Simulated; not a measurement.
# SiO2 (P6_422): further runs

One crystal, SiO2, is run at these levels: r2SCAN+rVV10, PBE; tasks: relaxation of cell and atoms, single point.

Program: an electronic-structure code. These are calculated values, not measurements. Logs are shortened: lines on timing, memory, paths and dates and some standing lists are left out, and cuts for length are marked.

### 1 Starting point

Symmetry: P6_422, No. 181, hexagonal system. Conventional cell: a = 5.061 Å, b = 5.061 Å, c = 5.541 Å, α = 90.00°, β = 90.00°, γ = 120.00°. Si (site symmetry 222) has 4 O at 1.61 Å as nearest neighbours. O (site symmetry 2) has 2 Si at 1.61 Å as nearest neighbours.

The cell comes from a database or a generator and needn't be the stable form of this composition.

### 2 Relaxation of cell and atoms, r2SCAN+rVV10

Input file input.yaml:

```yaml
crystal:
  lattice:
    - [5.0605222284, 0.0, 0.0]
    - [-2.5302611142, 4.3825408062, 0.0]
    - [0.0, 0.0, 5.54135331]
  atoms:
    - { symbol: Si, position: [0.5, 0.0, 0.0] }
    - { symbol: Si, position: [0.5, 0.5, 0.6666666667] }
    - { symbol: Si, position: [0.0, 0.5, 0.3333333333] }
    - { symbol: O, position: [0.20860537, 0.79139463, 0.1666666667] }
    - { symbol: O, position: [0.20860537, 0.41721074, 0.5] }
    - { symbol: O, position: [0.41721074, 0.20860537, 0.8333333333] }
    - { symbol: O, position: [0.79139463, 0.20860537, 0.1666666667] }
    - { symbol: O, position: [0.79139463, 0.58278926, 0.5] }
    - { symbol: O, position: [0.58278926, 0.79139463, 0.8333333333] }
hamiltonian:
  xc: r2scan
  pseudopotentials: { kind: paw }
  dispersion: rvv10
kpoints:
  mp_grid: { grid: [6, 6, 5] }
scf:
  occupations: { method: fermi_dirac, width: 0.05 }
output:
  forces: true
  stress: true
  eigenvalues: true
relax:
  f_tol: 0.01
  max_steps: 40
  cell: { stress_tol: 0.05 }
```

Potentials or basis: built-in PAW.

Started as:

```console
$ dft run input.yaml --threads 4 --pin off --max-ram 11264MiB --backend cpu --events-out ev --progress --plain --runs-dir out
```

The program printed:

```text
Warning: RAYON_NUM_THREADS=4 ignored (pool sized by the plan → 4); use --threads N
Engine: dft, aarch64-unknown-linux-gnu
Pseudopotentials: kind: paw
Pseudopotential: Si, paw, valence charge 4, recommended cutoff 500 eV (meta_gga), Si.paw
Pseudopotential: O, paw, valence charge 6, recommended cutoff 500 eV (meta_gga), O.paw
Functional definition: r2SCAN+rVV10
  parameter k0 = 0.174
  parameter k1 = 0.065
  parameter a1 = 4.9479
  exchange = r2scan_x(k0 = k0, k1 = k1, a1 = a1)
  correlation = r2scan_c + rvv10(11.95, 0.0093)
Crystal: 9 atoms, lattice volume = 122.896 Å³
Basis set: ecut = 500 eV, 3147 PW (Γ), exchange–correlation on 180×180×192 points (64 copies of the dense FFT grid, shifted against one another)
Bands: 33, of which v1, the nominal top of the filled ones, is band 24 counted from 1 (23 counted from 0)
Symmetry: 12 space group operations
Space group: P6422 (ITA 181), of the structure as read, at distance tolerance 5.0e-5 Å
k-points: 21 of 180 (time reversal used)
Non-local potential: Si, projectors of the file, l = 0: 2, l = 1: 2, l = 2: 2
Non-local potential: O, projectors of the file, l = 0: 2, l = 1: 2, l = 2: 1
PAW form: soft (Blöchl's): semilocal exchange-correlation on the pseudo side does not see the compensation charge
rVV10 density: all electrons in the spheres
PAW frozen core: Si, regenerated for the run's functional (the file was generated under x = pbe(κ = 0.804, μ = 0.2195149727645171), c = pbe(β = 0.06672455060314922))
PAW frozen core: O, regenerated for the run's functional (the file was generated under x = pbe(κ = 0.804, μ = 0.2195149727645171), c = pbe(β = 0.06672455060314922))
PAW one-centre angular grid: Si, 302 points (default); XC on 160 Gauss nodes
PAW one-centre angular grid: O, 302 points (default); XC on 160 Gauss nodes
Initial density: superposition of atomic densities (neutral atoms: chi_scale 0, normalization atom), corrected by the library's trained network
Initial wavefunctions: pseudopotential atomic-orbital guess
Functional: x = r2scan, c = r2scan + rvv10(b = 11.95, C = 0.0093); τ floored in thin density (d = 2e-4 eV/Å³)
SCF iter   1: F=—  HF=-5336.680845 eV  |F-HF|=—  |Δ(HF+E_count)|=         —  Δρ=5.70e-3  dr2=3.75e-2  dr2_τ=7.66e-1  ethr=1.77e-3  ⟨swp⟩=6.7  Hψ=3800  notcnv=0  defer=16
preconditioner: auto → Resta (q_TF=auto, 2.333 Å⁻¹)  ε∞=2.7  [insulator: Δε(μ)=6.203 eV  Ē_g=17.961 eV  σ=0.050 eV  W_gap=1.00  n_scr=22 (ndim 8)  ℏωp=23.2 eV  f_vac=0.192  D(μ)=0.00/eV (n_scr^D=0)  ε∞_Penn≈2.7]
SCF iter   2: F=—  HF=-5336.938348 eV  |F-HF|=—  |Δ(HF+E_count)|=   2.58e-1  Δρ=4.28e-3  dr2=1.65e-2  dr2_τ=8.02e-4  ethr=7.82e-5  ⟨swp⟩=3.0  Hψ=1626  notcnv=0  defer=47
SCF iter   3: F=—  HF=-5336.934891 eV  |F-HF|=—  |Δ(HF+E_count)|=   3.46e-3  Δρ=1.13e-3  dr2=7.97e-4  dr2_τ=1.16e-4  ethr=3.45e-5  ⟨swp⟩=2.0  Hψ=1268  notcnv=0  defer=47
SCF iter   4: F=—  HF=-5336.935021 eV  |F-HF|=—  |Δ(HF+E_count)|=   1.29e-4  Δρ=1.82e-4  dr2=1.52e-5  dr2_τ=2.09e-6  ethr=1.66e-6  ⟨swp⟩=2.9  Hψ=1314  notcnv=0  defer=47
SCF iter   5: F=—  HF=-5336.935101 eV  |F-HF|=—  |Δ(HF+E_count)|=   8.01e-5  Δρ=7.60e-5  dr2=5.67e-6  dr2_τ=2.98e-7  ethr=3.17e-8  ⟨swp⟩=2.0  Hψ=1084  notcnv=0  defer=47
SCF iter   6: F=—  HF=-5336.935101 eV  |F-HF|=—  |Δ(HF+E_count)|=   2.55e-8  Δρ=1.62e-5  dr2=3.08e-7  dr2_τ=1.86e-8  ethr=1.18e-8  ⟨swp⟩=2.1  Hψ=1077  notcnv=0  defer=47
SCF iter   7: F=-5336.935101 eV  HF=-5336.935101 eV  |F-HF|=2.38e-9  |Δ(HF+E_count)|=   6.96e-8  Δρ=1.49e-6  dr2=3.31e-9  dr2_τ=5.20e-10  ethr=2.08e-10  ⟨swp⟩=12.7  Hψ=3355  notcnv=0
SCF 1 converged in 7 iterations: F = -5336.935101 eV  dr2 = 3.31e-9
relax step   1: F+E_penalty+E_count = -5336.93510070 eV  Δ(F+E_penalty+E_count) = +0.000e0 eV  max|allowed force component| = 5.034e-2 eV/Å  Δτ_max = 0.0000 Å  P = -0.497 GPa  Ω = 122.896 Å³  (7 SCF iters, dr2 threshold 1.00e-7 eV, accepted)
Crystal: 9 atoms, lattice volume = 122.675 Å³
rVV10 density: all electrons in the spheres
Initial density: handed on by an earlier stage of this run
Initial wavefunctions: those handed on with the density
iter 1 solved again at ethr=2.98e-7 eV; its pass at ethr=3.10e-3 eV (dr2=1.43e-4 eV) is discarded
SCF iter   1: F=—  HF=-5336.935998 eV  |F-HF|=—  |Δ(HF+E_count)|=         —  Δρ=3.33e-4  dr2=1.30e-4  dr2_τ=6.01e-4  ethr=2.98e-7  ⟨swp⟩=2.5  Hψ=3155  notcnv=0
preconditioner: auto → Resta (q_TF=auto, 2.333 Å⁻¹)  ε∞=2.7  [insulator: Δε(μ)=6.192 eV  Ē_g=17.916 eV  σ=0.050 eV  W_gap=1.00  n_scr=22 (ndim 8)  ℏωp=23.2 eV  f_vac=0.187  D(μ)=0.00/eV (n_scr^D=0)  ε∞_Penn≈2.7]
SCF iter   2: F=—  HF=-5336.936095 eV  |F-HF|=—  |Δ(HF+E_count)|=   9.67e-5  Δρ=1.44e-4  dr2=2.09e-5  dr2_τ=2.31e-6  ethr=2.70e-7  ⟨swp⟩=2.0  Hψ=1186  notcnv=0
[... 46 lines left out ...]
preconditioner: auto → Resta (q_TF=auto, 2.335 Å⁻¹)  ε∞=2.7  [insulator: Δε(μ)=6.192 eV  Ē_g=17.922 eV  σ=0.050 eV  W_gap=1.00  n_scr=22 (ndim 8)  ℏωp=23.3 eV  f_vac=0.185  D(μ)=0.00/eV (n_scr^D=0)  ε∞_Penn≈2.7]
SCF iter   2: F=—  HF=-5336.937391 eV  |F-HF|=—  |Δ(HF+E_count)|=   7.19e-5  Δρ=1.05e-5  dr2=4.47e-8  dr2_τ=2.33e-8  ethr=2.68e-10  ⟨swp⟩=2.7  Hψ=1211  notcnv=0
SCF iter   3: F=—  HF=-5336.937391 eV  |F-HF|=—  |Δ(HF+E_count)|=  7.75e-10  Δρ=1.17e-6  dr2=1.37e-9  dr2_τ=2.27e-10  ethr=9.31e-11  ⟨swp⟩=2.9  Hψ=1263  notcnv=0
SCF iter   4: F=—  HF=-5336.937391 eV  |F-HF|=—  |Δ(HF+E_count)|=  8.81e-10  Δρ=6.72e-7  dr2=3.95e-10  dr2_τ=7.41e-11  ethr=2.86e-12  ⟨swp⟩=2.0  Hψ=1158  notcnv=0
SCF iter   5: F=-5336.937391 eV  HF=-5336.937391 eV  |F-HF|=1.55e-11  |Δ(HF+E_count)|=  4.55e-11  Δρ=1.26e-7  dr2=8.34e-12  dr2_τ=3.44e-12  ethr=1.00e-12  ⟨swp⟩=4.8  Hψ=3182  notcnv=0
SCF 6 converged in 5 iterations: F = -5336.937391 eV  dr2 = 8.34e-12
relax step   6: F+E_penalty+E_count = -5336.93739148 eV  Δ(F+E_penalty+E_count) = +2.590e-4 eV  max|allowed force component| = 3.204e-5 eV/Å  Δτ_max = 0.0000 Å  P = +0.002 GPa  Ω = 122.229 Å³  stress off target by 2.48e-3 GPa  SCF on the basis re-selected at this cell (its energy is not comparable with the rows above)  (5 SCF iters)
basis re-selected at this cell: Δ(F+E_penalty+E_count) = +2.590e-4 eV, ΔP = +0.003 GPa vs the last step (what re-selecting the basis moved, of the pressure what is left beyond the Pulay correction that the steps carried, after the strain that the cell walked since its last selection, with what the two solves' SCF thresholds leave and, on support functions, any second-order correction that the steps lacked; it is no measure of the basis error at this ecutwfc). This SCF's stress stands 2.48e-3 GPa from its target on what of the cell is left free (relax.cell.stress_tol is 5.00e-2 GPa) and its largest allowed force component is 3.20e-5 eV/Å (relax.f_tol is 1.00e-2 eV/Å): within both
SCF converged after 5 iterations
Free energy (F): -5336.937391 eV
Harris-Foulkes:  -5336.937391 eV  (|F-HF|=1.55e-11)
Internal energy: -5336.937391 eV  (E = F + TS)
E sigma→0 (E₀):  -5336.937391 eV
Fermi energy:    4.615956 eV
--- Per-component energies (eV) ---
  E_band       = -277.208849
  E_kinetic    = 1215.650852
  E_local      = -3169.880169  (includes V_loc(G=0)·N_el)
  E_nonlocal   = 354.062027
  E_hartree    = 1152.495988
  E_xc         = -596.646064
  E_vxc        = -792.979133  (∫ρ·V_xc dr)
  E_paw        = -2526.046644  (= ΣΔE_a)
  E_vpaw       = -239.096504  (= ΣTr[D̂ρ^β])
  E_aug_tail   = 0.004791  (compensation charges beyond the density's cutoff)
  E_vtau       = 50.037313  (kinetic-family band-sum trace: ∫τ·v_τ [+ j·A + Jᵃ·Aᵃ] dr)
  E_ewald      = -1766.157228
  E_core_change = -0.420944  (= ΣΔE_core)
  E_smearing   = -0.000000  (= −TS)
  E_closure    = -0.000000  (closes the sum)
  Σ components = -5336.937391   (vs F -5336.937391, Δ=0.00e0)
--- Forces (eV/Å), atoms counted from 1 ---
  atom   1  Si    -0.00000000     0.00000000     0.00000000
  atom   2  Si     0.00000000     0.00000000    -0.00000000
  atom   3  Si     0.00000000    -0.00000000     0.00000000
  atom   4  O     -0.00002775     0.00001602    -0.00000000
  atom   5  O     -0.00000000    -0.00003204    -0.00000000
  atom   6  O     -0.00002775    -0.00001602     0.00000000
  atom   7  O      0.00002775    -0.00001602     0.00000000
  atom   8  O     -0.00000000     0.00003204     0.00000000
  atom   9  O      0.00002775     0.00001602    -0.00000000
  max |Σ_I F_I| component: 1.69e-17 eV/Å
--- Stress (GPa, compression-positive) ---
        0.002478       0.000000      -0.000000
        0.000000       0.002478      -0.000000
       -0.000000      -0.000000       0.000028
  P = ⅓ Tr σ = 0.0017 GPa (0.017 kbar)
--- Band table (eV; the first three rows and the last of 21) ---
  k-point 0: bands = ["-18.9808", "-17.5244", "-17.5244", "-16.9300", "-16.9020", "-16.9020", "-7.1957", "-7.1957", "-4.3890", "-4.0768", "-3.9705", "-3.9705", "-1.5428", "-1.4880", "-1.4880", "-1.1720", "-0.3183", "-0.3039", "-0.3039", "0.4146", "0.4146", "0.9697", "0.9697", "1.2532", "7.6327", "11.1173", "11.1173", "11.4972", "11.4972", "12.5723", "13.3477", "14.7146", "15.4747"]
  k-point 1: bands = ["-18.9080", "-17.9577", "-17.1475", "-16.9264", "-16.9039", "-16.9030", "-7.9149", "-6.3089", "-4.4323", "-4.2934", "-4.2310", "-3.5799", "-1.5560", "-1.4627", "-1.3157", "-1.0602", "-0.5004", "-0.3832", "-0.3137", "-0.1115", "0.5560", "0.8553", "1.2965", "1.3093", "8.0018", "10.8982", "10.9171", "11.4258", "11.9506", "12.8343", "13.2357", "14.4222", "15.1416"]
  k-point 2: bands = ["-18.6965", "-18.3673", "-16.9223", "-16.9177", "-16.9086", "-16.9058", "-8.3219", "-5.4192", "-4.6901", "-4.4968", "-4.4711", "-3.2845", "-1.4435", "-1.3118", "-1.1732", "-0.8077", "-0.7983", "-0.5996", "-0.5563", "-0.3846", "0.2903", "1.1065", "1.3938", "1.4412", "8.9430", "10.0794", "10.6589", "11.8368", "12.5388", "12.6188", "13.5312", "14.2912", "14.4244"]
  k-point 20: bands = ["-18.4745", "-17.9286", "-17.7320", "-16.9415", "-16.9345", "-16.9253", "-6.8835", "-6.3302", "-5.5236", "-4.0756", "-3.7489", "-3.7411", "-1.8817", "-1.5339", "-1.4827", "-0.7265", "-0.6323", "-0.5922", "0.1878", "0.3852", "0.4672", "0.6528", "0.7109", "0.9354", "11.0199", "11.0361", "11.6434", "11.7179", "12.2684", "12.5864", "12.7237", "13.1928", "13.5462"]
--- Relaxed structure (5 steps of the walk, 5 accepted, 1 SCFs on fresh bases) ---
  F+E_penalty+E_count = -5336.93739148 eV   max|allowed force component| = 3.204e-5 eV/Å   (the final SCF, on the basis selected at the relaxed cell)
  cell:  # Å, volume = 122.2292 Å³
    - [5.049577416782249, 0.0, -3.2671734402392567e-35]
    - [-2.5247887083911245, 4.37306232130963, -6.854778873331357e-35]
    - [-3.5776075156494686e-35, -1.0732822546948405e-34, 5.535210290743328]
  atoms:
    - { symbol: Si, position: [0.5, -1.0995165898592811e-20, -6.4362200612875875e-37] }
    - { symbol: Si, position: [0.5, 0.5, 0.6666666666666667] }
    - { symbol: Si, position: [6.452160709402525e-36, 0.5, 0.33333333333333337] }
    - { symbol: O, position: [0.20763978748576112, 0.7923602125142389, 0.16666666666666669] }
    - { symbol: O, position: [0.20763978748576106, 0.4152795749715221, 0.5] }
    - { symbol: O, position: [0.4152795749715222, 0.20763978748576106, 0.8333333333333334] }
    - { symbol: O, position: [0.7923602125142388, 0.20763978748576106, 0.16666666666666669] }
    - { symbol: O, position: [0.792360212514239, 0.5847204250284778, 0.5] }
    - { symbol: O, position: [0.5847204250284778, 0.7923602125142389, 0.8333333333333334] }
```

It took 61 s on 4 threads of Arm Neoverse N1, shared host; peak memory 0.82 GiB.

Results:

| Property | Result |
| --- | --- |
| Free energy | -5336.9374 eV |
| Relaxed volume | 13.58 Å³/atom |
| Relaxed cell | a = 5.050 Å, b = 5.050 Å, c = 5.535 Å, α = 90.00°, β = 90.00°, γ = 120.00° |
| Space group after relaxing (to 0.05 Å) | P6_422 (No. 181) |
| Energy gained by relaxing | 0.3 meV/atom |
| Ionic steps | 6 |
| Pressure after relaxing | 0.0 GPa |
| Band gap on the k mesh | 6.19 eV, indirect (least direct gap 6.38 eV) |

Step by step:
```tsv
step	energy change (eV)	largest force (eV/Å)	volume (Å³)
1	0.0000	0.0503	122.90
2	-0.0010	0.0500	122.68
3	-0.0024	0.0248	122.22
4	-0.0024	0.0218	122.30
5	-0.0026	0.0001	122.23
6	-0.0023	0.0000	122.23
```

Final structure:
```
Si O
1.0
     5.04958    0.00000    0.00000
    -2.52479    4.37306    0.00000
     0.00000    0.00000    5.53521
Si O
3 6
Direct
  0.50000 0.00000 0.00000
  0.50000 0.50000 0.66667
  0.00000 0.50000 0.33333
  0.20764 0.79236 0.16667
  0.20764 0.41528 0.50000
  0.41528 0.20764 0.83333
  0.79236 0.20764 0.16667
  0.79236 0.58472 0.50000
  0.58472 0.79236 0.83333
```

Levels at points of the mesh, in eV from the valence-band top:
```
            k point  band 20  band 21  band 22  band 23  band 24  band 25  band 26  band 27  band 28  band 29
 (0.00, 0.00, 0.00)    -1.03    -1.03    -0.47    -0.47    -0.19     6.19     9.68     9.68    10.06    10.06
(0.00, -0.50, 0.00)    -1.21    -1.18    -1.02    -0.36    -0.01     8.33     9.18    10.31    10.51    10.52
```

Caveat: odd divisions of the mesh miss points on the zone boundary, where band edges often lie, so the gap on the mesh can be too wide; the plane-wave basis is chosen anew once the cell has moved, so the energies of steps on either side of that aren't comparable; the PAW data sets come from PBE, with cores solved anew for the run's functional, which leaves a small shift of forces and pressure. A k mesh can miss the band edges.

(Continued in part 2 of 2.)
